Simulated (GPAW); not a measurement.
Here is a GPAW 26.7.0 calculation.

File run.py:

```python
from ase.dft.bandgap import bandgap
from ase.io import read, write
from ase.units import GPa
from gpaw import GPAW, PW

atoms = read('SiC.cif')

calc = GPAW(mode=PW(800),
            xc='PBE',
            kpts={'size': (5, 5, 5), 'gamma': True},
            occupations={'name': 'fermi-dirac', 'width': 0.05},
            nbands=11,
            convergence={'density': 1e-05, 'energy': 1e-05},
            maxiter=50,
            txt='gpaw.txt')
atoms.calc = calc
energy = atoms.get_potential_energy()
forces = atoms.get_forces()
stress = atoms.get_stress()
calc.write('gs.gpw')
write('result.traj', atoms)
print(f'Energy: {energy:.6f} eV')
print('Forces (eV/A):')
print(forces.round(4))
print('Stress (GPa):', (stress / GPa).round(3))
print('Fermi level:', round(calc.get_fermi_level(), 4), 'eV')
print(f'Gap: {bandgap(calc)[0]:.4f} eV, direct: {bandgap(calc, direct=True)[0]:.4f} eV')
```

Contents of SiC.cif:

```cif
data_SiC
_cell_length_a 3.08157135
_cell_length_b 3.08157135
_cell_length_c 3.08157135
_cell_angle_alpha 60.00000000
_cell_angle_beta 60.00000000
_cell_angle_gamma 60.00000000
_space_group_name_H-M_alt 'P1'
_space_group_name_Hall 'P 1'
_space_group_IT_number 1
loop_
_space_group_symop_operation_xyz
'x,y,z'
loop_
_atom_site_label
_atom_site_type_symbol
_atom_site_symmetry_multiplicity
_atom_site_Wyckoff_symbol
_atom_site_fract_x
_atom_site_fract_y
_atom_site_fract_z
_atom_site_occupancy
Si1 Si 1 a 0.0000000000 0.0000000000 0.0000000000 1
C1 C 1 a 0.7500000000 0.7500000000 0.7500000000 1
```

Potentials or basis: GPAW PAW data sets (gpaw-data 1.2.1), pw.

The run is started by

```console
$ OMP_NUM_THREADS=1 python run.py
```

Predict the pressure.

4.6 GPa.

What does it give for the band gap on the k mesh?

1.80 eV, indirect (least direct gap 4.79 eV).

Caveat: the k mesh is coarse (spacing up to 0.50 Å⁻¹), so the values aren't converged; an odd mesh through Γ misses points on the zone boundary, where band edges often lie.

Run time: the PBE single point behind this (2 atoms in its input) took 3.5 s (wall time) on one thread of Arm Neoverse V2. The host was shared with other jobs, which can slow a run.
